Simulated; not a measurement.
# RuF6: what symmetry allows forces and stress to be

```xyz
7
Lattice="-3.0448 3.0448 3.0448 3.0448 -3.0448 3.0448 3.0448 3.0448 -3.0448" Properties=species:S:1:pos:R:3 pbc="T T T"
Ru    0.0000    0.0000    0.0000
F     1.8383    0.0000    0.0000
F     4.2513    0.0000    0.0000
F     0.0000    1.8383    0.0000
F     0.0000    4.2513    0.0000
F     0.0000    0.0000    1.8383
F     0.0000    0.0000    4.2513
```

Level of theory: DFT PBEsol, scalar-relativistic, plane waves, PAW.

Plane waves to 420 eV, a k mesh through Γ of 8×8×8 on the computed 7-atom cell and Gaussian smearing (0.10 eV); collinear spin from starting moments 1.06 0 0 0 0 0 0 μB.

This distorted cell has space group Im-3m, with 48 operations that respect the starting moments. Operations that also reverse all spins aren't counted, and can restrict forces and stress further.

**Question.** Without a calculation: in which directions can each atom feel a force?

**Answer.** A force must be left unchanged by every operation that keeps its atom in place, so it lies in the space that those operations leave fixed. Atoms that the group maps onto each other feel forces of one size.
```csv
atom,site symmetry,operations at the site,equivalent to atom,allowed force (Cartesian)
Ru1,m-3m,48,1,none
F2,4m.m,8,2,"along (1.00, 0.00, 0.00)"
F3,4m.m,8,2,"along (1.00, 0.00, 0.00)"
F4,4m.m,8,2,"along (0.00, 1.00, 0.00)"
F5,4m.m,8,2,"along (0.00, 1.00, 0.00)"
F6,4m.m,8,2,"along (0.00, 0.00, 1.00)"
F7,4m.m,8,2,"along (0.00, 0.00, 1.00)"
```

That leaves 1 independent force component of 21. A relaxation in this cell that keeps the symmetry moves the atoms in these directions alone.

**Question.** And the stress tensor?

**Answer.** It must be invariant under the point group, which leaves 1 independent component: yz, xz, xy vanish; xx = yy, xx = zz, yy = zz.

**Question.** Do the computed values obey this?

**Answer.** Yes. Forces (eV/Å):
```
Ru1  0.000  0.000  0.000
F2  -0.597  0.000  0.000
F3   0.597  0.000  0.000
F4   0.000 -0.597  0.000
F5   0.000  0.597  0.000
F6   0.000  0.000 -0.597
F7   0.000  0.000  0.597
```

Stress (GPa, compression positive, xx yy zz yz xz xy): -0.82 -0.82 -0.82 0.00 0.00 0.00. The program imposes the same operations on density, forces and stress, so this confirms the analysis and is no independent test of the calculation.

The cell holds molecules, and where no dispersion correction was added their binding is poorly described.

Run time: the PBEsol single point behind this (7 atoms in its input) took 14 s (wall time) on one thread (processor not recorded). Launch command: `dft run input.yaml --threads 1 --pin off --max-ram 2560MiB --backend cpu --events-out ev --progress --plain --runs-dir out`. The program was a development build.
